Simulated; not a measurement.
K₃Sb: generalised stacking fault

The calculation used an electronic-structure code, DFT PBE, scalar-relativistic, plane waves, PAW. Cutoff 420 eV, Γ-centred 6×6×3 k-points, Gaussian smearing of 0.03 eV. Spin–orbit coupling is left out, which matters for the heavy elements here. No spin polarisation. Energies are free energies at this smearing, counted from the undisturbed cell; pressure is positive in compression.

Zero of the scan (relaxed at this level; it needn't be the usual structure):

```yaml
crystal:
  lattice:
    - [-6.12311, 0.00000, 0.00000]
    - [-3.06156, -5.30277, 0.00000]
    - [0.00000, 0.00000, 10.87231]
  atoms:
    - { symbol: K, position: [0.00000, 0.00000, 0.08440] }
    - { symbol: K, position: [0.00000, 0.00000, 0.58440] }
    - { symbol: K, position: [0.33333, 0.33333, 0.41555] }
    - { symbol: K, position: [0.66667, 0.66667, 0.91555] }
    - { symbol: K, position: [0.33333, 0.33333, 0.75325] }
    - { symbol: K, position: [0.66667, 0.66667, 0.25325] }
    - { symbol: Sb, position: [0.33333, 0.33333, 0.08440] }
    - { symbol: Sb, position: [0.66667, 0.66667, 0.58440] }
```

The cut lies on the cell's a–b face, a (0 0 1) plane (indices in the standard cell, whose axes needn't be the Cartesian ones shown) of area 32.47 Å², between layers 1.84 Å apart. Vector c is tilted by f times 1·a + 0·b (length 6.123 Å) with the atoms' Cartesian places fixed: one unrelaxed fault a cell.

| f | γ (mJ/m²) |
| --- | --- |
| 0.0000 | 0 |
| 0.1000 | 47 |
| 0.2000 | 227 |
| 0.3000 | 597 |
| 0.4000 | 1071 |
| 0.5000 | 1308 |

Problem. Predict the gap on the mesh (eV) at each point.

Solution.
```
     f gap on the mesh (eV)
0.0000                  0.39
0.1000                  0.34
0.2000                  0.30
0.3000                  0.22
0.4000                  0.11
0.5000                  0.08
```

Cost: 6 runs of about 7.2 core-minutes in all, on Arm Neoverse V2 (shared hosts).